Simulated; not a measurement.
Something may be wrong with this calculation of Ac.

Contents of input.yaml:

```yaml
crystal:
  lattice:
    - [0.0, 2.6555, 2.6555]
    - [2.6555, 0.0, 2.6555]
    - [2.6555, 2.6555, 0.0]
  atoms:
    - { symbol: Ac, position_ang: [0.0, 0.0, 0.0] }
hamiltonian:
  xc: pbesol
  pseudopotentials: { kind: paw, level: accurate }
  hubbard:
    sites: [{ species: Ac, l: f, u_eff: 5.0 }]
    projectors: all-electron-atomic
kpoints:
  mp_grid: { grid: [6, 6, 6] }
scf:
  occupations: { method: fermi_dirac, width: 0.1 }
  max_iter: 1
phonons:
  method: dfpt
  qmesh: [2, 2, 2]
  temperatures: { t_max: 1000, t_step: 100 }
  qpath:
    path:
      - [[0.0, 0.0, 0.0], [0.5, 0.0, 0.5], [0.5, 0.25, 0.75], [0.375, 0.375, 0.75], [0.0, 0.0, 0.0], [0.5, 0.5, 0.5], [0.625, 0.25, 0.625], [0.5, 0.25, 0.75], [0.5, 0.5, 0.5], [0.375, 0.375, 0.75]]
      - [[0.625, 0.25, 0.625], [0.5, 0.0, 0.5]]
    npoints: 8
```

Potentials or basis: built-in PAW accurate.

The run is started by

```bash
$ dft run input.yaml --threads 2 --pin off --max-ram 5120MiB --backend cpu --events-out ev --progress --plain --runs-dir out
```

Output:

```text
[... 25 lines left out ...]
```

Question: What happened, and what is wrong with the input?

Answer: No converged result was reached. The input holds a flaw that was put in on purpose: too few SCF iterations.
